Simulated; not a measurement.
# Relaxing AgPd

Computed with DFT PBE, scalar-relativistic, plane waves, PAW. Settings: 420 eV cutoff, 18×18×10 k-mesh, Gaussian smearing of 0.10 eV, no spin polarisation.

What was changed in AgPt: Pt → Pd on all its sites, cell and atoms relaxed.

Input:

```yaml
crystal:
  lattice:
    - [2.8247839441, 0.0, 0.0]
    - [-1.4123919721, 2.4463346558, 0.0]
    - [0.0, 0.0, 4.8725257337]
  atoms:
    - { symbol: Ag, position: [0.0, 0.0, 0.5] }
    - { symbol: Pd, position: [0.6666666667, 0.3333333333, 0.0] }
basis:
  ecutwfc: 420
kpoints:
  mp_grid: { grid: [18, 18, 10] }
hamiltonian:
  xc: pbe
scf:
  occupations: { method: gaussian, width: 0.1 }
output:
  forces: true
  stress: true
  eigenvalues: true
relax:
  adjacent_minimum: "off"
  f_tol: 0.01
  max_steps: 60
  cell: { stress_tol: 0.1 }
```

F is the free energy. Steps run on the plane waves of an earlier cell, but the last one, and at times one on the way, on a freshly chosen basis, so a repeated geometry can differ a little in energy.

Steps:

```tsv
step	F − F(1) (eV)	largest force component (eV/Å)	V (Å³/atom)	P (GPa)
1	0.0000	0.000	16.835	-2.51
2	-0.0103	0.000	15.996	3.87
3	-0.0210	0.000	16.505	-0.39
4	-0.0212	0.000	16.456	-0.02
5	-0.0209	0.000	16.456	-0.02
```

Relaxed structure:

```
CELL_PARAMETERS angstrom
2.84147 0.00000 0.00000
-1.42074 2.46079 0.00000
0.00000 0.00000 4.70695
ATOMIC_POSITIONS crystal
Ag 0.00000 0.00000 0.50000
Pd 0.66667 0.33333 0.00000
```

The structure is hexagonal, space group P-6m2 (No. 187). Conventional cell: a = 2.841 Å, b = 2.841 Å, c = 4.707 Å, α = 90.00°, β = 90.00°, γ = 120.00°. Ag (site symmetry -6m2) is surrounded by 6 Ag at 2.84 Å and 6 Pd at 2.87 Å. Around Pd (site symmetry -6m2) lie 6 Pd at 2.84 Å and 6 Ag at 2.87 Å.

The run converged. The run took about 30 core-seconds.